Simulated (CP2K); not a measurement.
The system is TaS2.

```
Ta S
1.0
     6.61529    0.00000    0.00000
     5.77332    3.22968    0.00000
     5.77332    1.50509    2.85754
Ta S
1 2
Direct
  0.16675 0.16675 0.16675
  0.41845 0.41845 0.41845
  0.58181 0.58181 0.58181
```

Measurements of this composition are mostly on another form, of space group No. 194.

Base run:

- Program: CP2K 2026.2
- Functional: r2SCAN
- Potentials or basis: POTENTIAL_UZH Ta GTH-PBE-q13, S GTH-PBE-q6; TZVP-MOLOPT-PBE-GTH basis
- Density cutoff: 9184 eV
- k mesh: 9 × 9 × 9
- Occupations: fermi-dirac, width 0.05 eV
- Spin: no spin polarisation

Its results: band gap on the k mesh none (metal or under the smearing width); pressure -0.4 GPa; largest force 0.026 eV/Å.

**Question.** After a change of settings the same cell gave: band gap on the k mesh none (metal or under the smearing width); pressure 0.6 GPa; largest force 0.155 eV/Å. Which change was it?
A. functional from r2SCAN to PBE
B. functional from r2SCAN to LDA
C. functional from r2SCAN to PBEsol
D. functional from r2SCAN to WC

**Answer.** A.

Caveats: the basis of atomic orbitals isn't converged, which shifts pressures, moduli and gaps; the potentials were made for another functional, which shifts forces and pressure (some runs); spin-orbit coupling is left out, which moves the levels of the heavy elements (some runs).

Timing: 7 timed runs behind this (inputs of 3 atoms) took 95 s to 3.4 min of wall time each (median 1.7 min), on one thread of Arm Neoverse V2. Among them: LDA band structure, 95 s; WC single point, 98 s; PBEsol band structure, 99 s; PBE single point, 1.7 min; r2SCAN band structure, 3.4 min. This isn't a like-for-like benchmark. The hosts were shared, so the times are rough.
